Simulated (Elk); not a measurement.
**Turning relativity up and down in Hf$_{2}$Cu**

```
Hf Cu
1.0
    -1.58475    1.58475    5.56665
     1.58475   -1.58475    5.56665
     1.58475    1.58475   -5.56665
Hf Cu
2 1
Direct
  0.34000 0.34000 0.00000
  0.66000 0.66000 0.00000
  0.00000 0.00000 0.00000
```

The cell is entry 1524980 of the Crystallography Open Database, unrelaxed.

All numbers are PBEsol results (scalar-relativistic) from Elk 11.2.3 (with local patches), with a Γ-centred 14×14×14 k mesh, Fermi–Dirac smearing of 0.054 eV, R·Kmax = 7.5, lmax = 8, sphere radii Hf 2.69, Cu 2.31 bohr, no spin polarisation. Methods: all-electron APW+lo with Dirac cores.

Spin–orbit coupling is left out of the bands (the Dirac cores keep it), which matters for the heavy atoms. Elk's basis wasn't converged run by run.

The speed of light is multiplied by the factor in the first column at a fixed cell: 100 is the non-relativistic limit, and factors under 1 make relativity stronger than in nature. Core levels are depths below the Fermi level (valence top where gapped); d and s states are counted within 12 eV under the Fermi level.

```csv
c/c0,"N(EF), interpolated DOS (states/eV/atom)",Hf 4s (eV),Hf 4p splitting (eV),centre of filled d (eV),filled s in the sphere (e),"sphere electrons − Z, Hf"
0.85,0.44,545.8,89.20,-1.83,0.47,-1.812
1,0.49,506.0,58.51,-1.86,0.41,-1.804
1.15,0.53,483.8,41.78,-1.87,0.38,-1.796
1.5,?,458.3,22.91,-1.87,0.34,-1.781
100,0.64,426.6,0.00,-1.86,0.30,-1.754
```

Question: Fill in "N(EF), interpolated DOS (states/eV/atom)" for the row "1.5".

Answer: 0.57.

Question: How does the Hf 4p splitting scale with c?

Answer: From c/c0 = 0.85 to 1.5 it falls from 89.20 to 22.91 eV, a power of c^-2.39. First-order theory gives c^−2; the excess comes from higher orders in (Z/c)², which pull the p1/2 state in.

Cost: 5 timed runs behind this (inputs of 3 atoms) needed 4 to 5.2 min of wall time each (median 4.4 min), on one thread of Arm Neoverse V1. Launch command: `OMP_NUM_THREADS=1 elk`. The hosts were shared, so the times are rough.
